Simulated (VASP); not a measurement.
# WO2 (P4_2/mnm) in VASP: notebook

One crystal, WO2, is run at these levels: PBE; tasks: single point, relaxation of cell and atoms.

Program: VASP 6.6.1. These are calculated values, not measurements. Logs are shortened: lines on timing, memory, paths and dates and some standing lists are left out, and cuts for length are marked.

### Step 1. Starting point

The structure is tetragonal, space group P4_2/mnm (No. 136). The conventional cell has a = 4.997 Å, b = 4.997 Å, c = 2.700 Å, α = 90.00°, β = 90.00°, γ = 90.00°. W (site symmetry mmm) is surrounded by 6 O at 1.98 to 2.06 Å. O (site symmetry m2m) has 3 W at 1.98 to 2.06 Å as nearest neighbours.

The cell comes from a database or a generator and needn't be the stable form of this composition.

### Step 2. Single point, PBE

INCAR

```
SYSTEM = WO2
PREC     = Accurate       ! precision mode
ENCUT    = 520            ! plane-wave cutoff, eV
EDIFF    = 1E-6           ! SCF threshold, eV
ISMEAR   = 0              ! smearing method
SIGMA    = 0.1            ! smearing width, eV
LREAL    = .FALSE.        ! projectors in reciprocal space
LASPH    = .TRUE.         ! aspherical terms in the spheres
NELM     = 100            ! most SCF steps
ALGO     = Fast           ! electronic algorithm
ISIF     = 2              ! what is computed and relaxed
LWAVE    = .FALSE.        ! write WAVECAR
LCHARG   = .FALSE.        ! write CHGCAR
GGA      = PE             ! functional
NBANDS   = 35             ! bands
```

KPOINTS

```
regular mesh
0
G
  8 8 14
  0 0 0
```

POSCAR

```
WO2
1.0
    4.9968041802      0.0000000000      0.0000000000
    0.0000000000      4.9968041802      0.0000000000
    0.0000000000      0.0000000000      2.6998015474
W O
2 4
Direct
    0.5000000000      0.5000000000      0.0000000000
    0.0000000000      0.0000000000      0.5000000000
    0.7195147712      0.7195147712      0.5000000000
    0.2195147712      0.7804852288      0.0000000000
    0.2804852288      0.2804852288      0.5000000000
    0.7804852288      0.2195147712      0.0000000000
```

Potentials or basis: VASP PAW PBE potentials, release 64 (W_sv, O).

Launch:

```bash
cat potpaw_PBE.64/W_sv/POTCAR potpaw_PBE.64/O/POTCAR > POTCAR
mpirun -np 1 vasp_std > vasp.out
```

OUTCAR:

```text
SYSTEM = WO2
   PREC = Accurate
   ENCUT = 520
   EDIFF = 1E-6
   ISMEAR = 0
   LREAL = .FALSE.
   LASPH = .TRUE.
   NELM = 100
   ISIF = 2
   GGA = PE

 ion  position               nearest neighbor table
   1  0.500  0.500  0.000-   4 1.98   6 1.98   5 2.06   3 2.06   3 2.06   5 2.06
   2  0.000  0.000  0.500-   3 1.98   5 1.98   4 2.06   6 2.06   4 2.06   6 2.06
   3  0.720  0.720  0.500-   2 1.98   1 2.06   1 2.06
   4  0.220  0.780  0.000-   1 1.98   2 2.06   2 2.06
   5  0.280  0.280  0.500-   2 1.98   1 2.06   1 2.06
   6  0.780  0.220  0.000-   1 1.98   2 2.06   2 2.06

  LATTYP: Found a simple tetragonal cell.
 ALAT       =     4.9968041802
 C/A-ratio  =     0.5403056534

  Lattice vectors:

 A1 = (   4.9968041802,   0.0000000000,   0.0000000000)
 A2 = (   0.0000000000,   4.9968041802,   0.0000000000)
 A3 = (   0.0000000000,   0.0000000000,   2.6998015474)

Analysis of symmetry for initial positions (statically):
=====================================================================
 Subroutine PRICEL returns:
 Original cell was already a primitive cell.

 Routine SETGRP: Setting up the symmetry group for a
 simple tetragonal supercell.

 Subroutine GETGRP returns: Found 16 space group operations
 (whereof  8 operations were pure point group operations)
 out of a pool of 16 trial point group operations.

The static configuration has the point symmetry D_2h.
 The point group associated with its full space group is D_4h.

Analysis of symmetry for dynamics (positions and initial velocities):
=====================================================================
 Subroutine PRICEL returns:
 Original cell was already a primitive cell.

 Routine SETGRP: Setting up the symmetry group for a
 simple tetragonal supercell.

 Subroutine GETGRP returns: Found 16 space group operations
 (whereof  8 operations were pure point group operations)
 out of a pool of 16 trial point group operations.

The dynamic configuration has the point symmetry D_2h.
 The point group associated with its full space group is D_4h.

 Subroutine INISYM returns: Found 16 space group operations
 (whereof  8 operations are pure point group operations),
 and found     1 'primitive' translations

----------------------------------------------------------------------------------------

                                     Primitive cell

  volume of cell :      67.4088

  direct lattice vectors                    reciprocal lattice vectors
     4.996804180  0.000000000  0.000000000     0.200127915  0.000000000  0.000000000
     0.000000000  4.996804180  0.000000000     0.000000000  0.200127915  0.000000000
     0.000000000  0.000000000  2.699801547     0.000000000  0.000000000  0.370397595

  length of vectors
     4.996804180  4.996804180  2.699801547     0.200127915  0.200127915  0.370397595

  position of ions in fractional coordinates (direct lattice)
     0.500000000  0.500000000  0.000000000
     0.000000000  0.000000000  0.500000000
     0.719514771  0.719514771  0.500000000
     0.219514771  0.780485229  0.000000000
     0.280485229  0.280485229  0.500000000
     0.780485229  0.219514771  0.000000000

  ion indices of the primitive-cell ions
   primitive index   ion index
                 1           1
                 2           2
                 3           3
                 4           4
                 5           5
                 6           6

----------------------------------------------------------------------------------------

 KPOINTS: regular mesh

Automatic generation of k-mesh.
 Grid dimensions read from file:
 generate k-points for:    8    8   14

 Generating k-lattice:

  Cartesian coordinates                     Fractional coordinates (reciprocal lattice)
     0.025015989  0.000000000  0.000000000     0.125000000  0.000000000  0.000000000
     0.000000000  0.025015989  0.000000000     0.000000000  0.125000000  0.000000000
     0.000000000  0.000000000  0.026456971     0.000000000  0.000000000  0.071428571

  Length of vectors
     0.025015989  0.025015989  0.026456971

  Shift w.r.t. Gamma in fractional coordinates (k-lattice)
     0.000000000  0.000000000  0.000000000

 Subroutine IBZKPT returns following result:
 ===========================================

 Found    120 irreducible k-points:

 Following reciprocal coordinates:
            Coordinates               Weight
  0.000000  0.000000  0.000000      1.000000
  0.125000  0.000000  0.000000      4.000000
  0.250000  0.000000  0.000000      4.000000
  0.375000  0.000000  0.000000      4.000000
  0.500000  0.000000  0.000000      2.000000
  0.125000  0.125000  0.000000      4.000000
[... 16 lines left out ...]
  0.375000  0.125000  0.071429     16.000000
  0.500000  0.125000  0.071429      8.000000
 [... further k-points ...]
   k-points           NKPTS =    120   k-points in BZ     NKDIM =    120   number of bands    NBANDS=     35
   number of dos      NEDOS =    301   number of ions     NIONS =      6
   total plane-waves  NPLWV =  32000
   dimension x,y,z NGX =    40 NGY =   40 NGZ =   20
   dimension x,y,z NGXF=    80 NGYF=   80 NGZF=   40
   ions per type =               2   4
   NGX,Y,Z   is equivalent  to a cutoff of  13.31, 13.31, 12.32 a.u.
   NGXF,Y,Z  is equivalent  to a cutoff of  26.62, 26.62, 24.63 a.u.
 SYSTEM =  WO2
   PREC   = accura    normal or accurate (medium, high low for compatibility)
   ISTART =      0    job   : 0-new  1-cont  2-samecut
   ICHARG =      2    charge: 1-file 2-atom 10-const
   ISPIN  =      1    spin polarized calculation?
   LNONCOLLINEAR =      F non collinear calculations
   LSORBIT =      F    spin-orbit coupling
   LASPH  =      T    aspherical Exc in radial PAW
   ENCUT  =  520.0 eV  38.22 Ry    6.18 a.u.   9.29  9.29  5.02*2*pi/ulx,y,z
   NELM   =    100;   NELMIN=  2; NELMDL= -5     # of ELM steps
   EDIFF  = 0.1E-05   stopping-criterion for ELM
   LREAL  =      F    real-space projection
   EDIFFG = 0.1E-04   stopping-criterion for IOM
   NSW    =      0    number of steps for IOM
   IBRION =     -1    ionic relax: 0-MD 1-quasi-New 2-CG
   NFREE  =      0    steps in history (QN), initial steepest desc. (CG)
   ISIF   =      2    stress and relaxation
   ISYM   =      2    0-nonsym 1-usesym 2-fastsym
   POTIM  = 0.5000    time-step for ionic-motion
   TEBEG  =    0.0;   TEEND  =   0.0 temperature during run
   PSTRESS=    0.0 pullay stress
   NELECT =      52.0000    total number of electrons
   NUPDOWN=      -1.0000    fix difference up-down
   EMIN   =  10.00;   EMAX   =-10.00  energy-range for DOS
   EFERMI =   0.00;   METHOD = LEGACY
   ISMEAR =     0;   SIGMA  =   0.10  broadening in eV -4-tet -1-fermi 0-gaus
   EFERMI_NEDOS =   21; number of points for ismear=-14 and -15
   IALGO  =     68    algorithm
   IMIX   =      4    mixing-type and parameters
     AMIX     =   0.40;   BMIX     =  1.00
     AMIX_MAG =   1.60;   BMIX_MAG =  1.00
  volume/ion in A,a.u.               =      11.23        75.82
  Fermi-wavevector in a.u.,A,eV,Ry     =   1.501425  2.837283 30.671320  2.254278
  Thomas-Fermi vector in A             =   2.612798
   LORBIT       =      0    0 simple, 1 ext, 2 COOP (PROOUT), +10 PAW based schemes
   GGA     = PE    functional components
   LHFCALC =     F    Hartree Fock is set to
   AEXX    =    0.0000 exact exchange contribution
   IVDW    =     0    specifies the selected vdW correction
   LEPSILON=     F    determine dielectric tensor
   LRPA    =     F    only Hartree local field effects (RPA)
 non-spin polarized calculation
 RMM-DIIS sequential band-by-band and
 Gauss-broadening in eV      SIGMA  =   0.10
  energy-cutoff  :      520.00
  volume of cell :       67.41
 maximum number of plane-waves:      1856
 NGX is ok and might be reduce to    40
   NGX = 19   NGY = 19   NGZ = 11

 number of electron      51.9999996 magnetization

 Free energy of the ion-electron system (eV)
  ---------------------------------------------------
  ext. energy  EPLUGINS =         0.00000000
  ---------------------------------------------------
  free energy    TOTEN  =       -56.83089874 eV

  energy without entropy =      -56.82445712  energy(sigma->0) =      -56.82767793

 E-fermi :   7.4888     XC(G=0): -11.8233

 val. band max:        7.4853117683   @ k =   0.2500   0.1250   0.2857
 cond. band min:       7.4986714327   @ k =   0.0000   0.0000   0.3571
 fundamental gap:      0.0133596644
 Fermi energy:         7.4887655130

 k-point     1 :       0.0000    0.0000    0.0000
  band No.  band energies     occupation
      1     -68.0699      2.00000
      2     -68.0669      2.00000
      3     -32.4700      2.00000
      4     -32.4700      2.00000
      5     -32.3188      2.00000
      6     -32.3188      2.00000
[... 27 lines left out ...]
     34      12.7752      0.00000
     35      15.6910      0.00000

 k-point     2 :       0.1250    0.0000    0.0000
  band No.  band energies     occupation
      1     -68.0698      2.00000
      2     -68.0670      2.00000
      3     -32.4669      2.00000
      4     -32.4668      2.00000
      5     -32.3223      2.00000
      6     -32.3222      2.00000
[... 27 lines left out ...]
     34      12.6899      0.00000
     35      15.4771      0.00000

 k-point     3 :       0.2500    0.0000    0.0000
  band No.  band energies     occupation
      1     -68.0695      2.00000
      2     -68.0673      2.00000
      3     -32.4586      2.00000
      4     -32.4582      2.00000
      5     -32.3315      2.00000
      6     -32.3311      2.00000
[... 27 lines left out ...]
     34      12.4631      0.00000
     35      15.0483      0.00000
[... 723 lines left out ...]
 k-point    23 :       0.3750    0.1250    0.0714
  band No.  band energies     occupation
      1     -68.0653      2.00000
      2     -68.0643      2.00000
      3     -32.4535      2.00000
      4     -32.4385      2.00000
      5     -32.3373      2.00000
      6     -32.3218      2.00000
[... 27 lines left out ...]
     34      12.6724      0.00000
     35      14.5312      0.00000

 k-point    24 :       0.5000    0.1250    0.0714
  band No.  band energies     occupation
      1     -68.0648      2.00000
      2     -68.0648      2.00000
      3     -32.4439      2.00000
      4     -32.4439      2.00000
      5     -32.3319      2.00000
      6     -32.3319      2.00000
[... 27 lines left out ...]
     34      12.4487      0.00000
     35      14.6602      0.00000

 [... further k-points ...]

------------------------ aborting loop because EDIFF is reached ----------------------------------------

  FORCE on cell =-STRESS in cart. coord.  units (eV):
  Direction    XX          YY          ZZ          XY          YZ          ZX
  --------------------------------------------------------------------------------------
  -------------------------------------------------------------------------------------
  Total        0.8228198      0.8228198      0.8050066      0.0000000      0.0000000      0.0000000
  in kB       19.5568453     19.5568453     19.1334608      0.0000000      0.0000000      0.0000000
  external PRESSURE =      19.4157171 kB  Pullay stress =       0.0000000 kB

 VOLUME and BASIS-vectors are now :
 -----------------------------------------------------------------------------
  energy-cutoff  :      520.00
  volume of cell :       67.41
      direct lattice vectors                 reciprocal lattice vectors
     4.996804180  0.000000000  0.000000000     0.200127915  0.000000000  0.000000000
     0.000000000  4.996804180  0.000000000     0.000000000  0.200127915  0.000000000
     0.000000000  0.000000000  2.699801547     0.000000000  0.000000000  0.370397595

 POSITION                                       TOTAL-FORCE (eV/Angst)
 -----------------------------------------------------------------------------------
      2.49840      2.49840      0.00000         0.000000      0.000000      0.000000
      0.00000      0.00000      1.34990         0.000000      0.000000      0.000000
      3.59527      3.59527      1.34990         0.018249      0.018249     -0.000000
      1.09687      3.89993      0.00000         0.018249     -0.018249      0.000000
      1.40153      1.40153      1.34990        -0.018249     -0.018249      0.000000
      3.89993      1.09687      0.00000        -0.018249      0.018249     -0.000000
 -----------------------------------------------------------------------------------
    total drift:                               -0.000000     -0.000000     -0.000000

  FREE ENERGIE OF THE ION-ELECTRON SYSTEM (eV)
  ---------------------------------------------------
  free  energy   TOTEN  =       -56.8308987423 eV

  energy  without entropy=      -56.8244571230  energy(sigma->0) =      -56.82767793
```

Wall time 1.7 min (1 thread of Intel Xeon 6975P-C (Granite Rapids), shared host); peak memory 0.33 GiB.

What came out:

- Free energy: -56.8309 eV
- Pressure: 1.9 GPa
- Largest force: 0.026 eV/Å
- Band gap on the k mesh: none (metal or under the smearing width)

Forces in eV/Å, atoms in the order of the input:
```
W    0.000  0.000  0.000
W    0.000  0.000  0.000
O    0.018  0.018  0.000
O    0.018 -0.018  0.000
O   -0.018 -0.018  0.000
O   -0.018  0.018  0.000
```

Levels at points of the mesh, in eV from the Fermi level:
```csv
k point,band 24,band 25,band 26,band 27,band 28,band 29
"(0.00, 0.00, 0.00)",-3.06,-2.92,-2.82,-0.48,1.29,1.29
"(0.50, 0.00, 0.00)",-3.69,-2.07,-2.07,1.61,1.61,2.14
"(0.50, 0.50, 0.00)",-3.51,-2.96,-2.96,1.33,1.33,2.11
"(0.00, 0.00, 0.50)",-4.31,0.38,0.38,0.98,0.98,3.98
"(0.50, 0.00, 0.50)",-3.99,-1.41,-1.41,1.51,1.51,3.55
"(0.50, 0.50, 0.50)",-3.69,-0.20,-0.20,0.56,0.56,3.99
```

The run has no spin-orbit coupling, so splittings on W are missing.

(Part 1 of 2 ends here.)
